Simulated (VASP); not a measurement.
# Al₂O₃: 2 changes to a working input (charged layer)

Al₂O₃, sheet, 5 atoms in the cell. PBEsol; PAW potentials Al, O (PBE set).

This input works:

INCAR.step1:
```
PREC = Accurate
ENCUT = 525
EDIFF = 1E-6
ISMEAR = 0
SIGMA = 0.05
LREAL = F
LASPH = T
ALGO = Normal
NELM = 150
LWAVE = F
LCHARG = F
GGA = PS
KPAR = 4
KERNEL_TRUNCATION/LTRUNCATE = T
KERNEL_TRUNCATION/IDIMENSIONALITY = 2
KERNEL_TRUNCATION/ISURFACE = 3
KERNEL_TRUNCATION/LCOARSEN = F
```

INCAR.step2, as INCAR.step1 but for:
```
+ NELECT = 23.98
```

INCAR.step3 changes the same tag again: NELECT = 23.99.

KPOINTS:
```
Automatic mesh
0
Gamma
  15 15 1
  0 0 0
```

POSCAR:
```
Al2O3
1.0
    2.9901011686      0.0000000000      0.0000000000
   -1.4950505843      2.5895035719      0.0000000000
    0.0000000000      0.0000000000     18.5357922940
Al O
2 3
Direct
    0.0000000000      0.0000000000      0.5903086777
    0.0000000000      0.0000000000      0.4096912999
    0.0000000000      0.0000000000      0.4999999888
    0.3333333333      0.6666666667      0.6223522637
    0.6666666667      0.3333333333      0.3776477363
```

Commands (each step's output is kept before the next begins):
```
cat potpaw_PBE.64/Al/POTCAR potpaw_PBE.64/O/POTCAR > POTCAR
cp INCAR.step1 INCAR
mpirun -np 4 vasp_std > vasp.out
rm WAVECAR CHG
cp INCAR.step2 INCAR
mpirun -np 4 vasp_std > vasp.out
rm WAVECAR CHG
cp INCAR.step3 INCAR
mpirun -np 4 vasp_std > vasp.out
```

Change A:

```
(all steps)
- KERNEL_TRUNCATION/ISURFACE = 3
+ KERNEL_TRUNCATION/ISURFACE = 1
```

Change B:

```
(all steps)
- KERNEL_TRUNCATION/LTRUNCATE = True
- KERNEL_TRUNCATION/IDIMENSIONALITY = 2
- KERNEL_TRUNCATION/ISURFACE = 3
- KERNEL_TRUNCATION/LCOARSEN = False
+ LDIPOL = True
+ IDIPOL = 3
+ DIPOL = 0.5 0.5 0.5
+ AMIN = 0.01
```

How does each of the changed runs end?

## Answer

- A: The run ends normally, but its results are wrong: energies over the neutral cell off by up to 0.1493 eV. Truncation along an axis in the plane.
- B: VASP stops with «LDIPOL = .TRUE. must be selected only for cubic supercells, since the quadrupole corrections are currently only implemented for this specific geometry. Please change your box, or set LDIPOL=.FALSE». LDIPOL on a charged cell that isn't cubic.

ISURFACE names the axis normal to the slab, along which the Coulomb kernel is cut.

The working inputs serve as the yardstick here. Their own meshes and cutoffs needn't be converged.
